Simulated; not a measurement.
TaC: the effect of functional

Crystal: TaC.

```xyz
2
Lattice="0.0000 2.2377 2.2377 2.2377 0.0000 2.2377 2.2377 2.2377 0.0000" Properties=species:S:1:pos:R:3 pbc="T T T"
Ta    0.0000    0.0000    0.0000
C     2.2377    2.2377    2.2377
```

The cell isn't the ideal one: volume scaled by 1.02.

Alike in all runs:

```yaml
Program: an electronic-structure code
Task: single point
Potentials_or_basis: all-electron LAPW, scalar-relativistic
Basis_error_allowed: 0.001 eV/atom
k_mesh: 10 × 10 × 10
Occupations: fermi-dirac, width 0.05 eV
Spin: no spin polarisation
```

| functional | cutoff | pressure (GPa) |
| --- | --- | --- |
| LDA | 326 eV (chosen from the basis error) | -13.9 |
| PBEsol | 325 eV (chosen from the basis error) | -8.1 |
| r2SCAN | 325 eV (chosen from the basis error) | ? |

Q: What does the run with functional r2SCAN give?

A: Pressure -3.1 GPa.

Wall time of the runs with 2 atoms in the input: PBEsol single point, 13 s; LDA single point, 13 s; r2SCAN single point, 17 s. They ran on one thread of Arm Neoverse V1. This isn't a like-for-like benchmark. The hosts were shared, so the times are rough. The program was a development build.
